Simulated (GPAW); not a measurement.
CuPd (Skaergaardite):

```
Pd Cu
1.0
     2.98800    0.00000    0.00000
     0.00000    2.98800    0.00000
     0.00000    0.00000    2.98800
Pd Cu
1 1
Direct
  0.50000 0.50000 0.50000
  0.00000 0.00000 0.00000
```

Base run:

* Program: GPAW 26.7.0
* Functional: RPBE
* Potentials or basis: the program's PAW data sets (release 1.2.1) made for this functional
* Cutoff: 600 eV
* Basis: pw
* k mesh: 9 × 9 × 9
* Occupations: gaussian, width 0.05 eV
* Spin: no spin polarisation

Its results: band gap on the k mesh none (metal or under the smearing width); pressure 10.1 GPa.

Q: The run is repeated on the same cell with these changes: functional from RPBE to PBEsol; potentials or basis from the program's PAW data sets (release 1.2.1) made for this functional to PAW data sets generated in the run's folder for this functional. What comes out?

A: Band gap on the k mesh none (metal or under the smearing width); pressure -3.5 GPa.

Caveats: with these Cu and Au data sets, volumes or pressures lay over 1.5 % or 2 GPa off other programs in two to four cells of ten.

Wall time of the runs with 2 atoms in the input: RPBE single point, 19 s; PBEsol single point, 26 s. They ran on one thread of Intel Xeon at 2.7 GHz. The times give a sense of scale, and aren't a controlled comparison. The hosts were shared with other jobs.
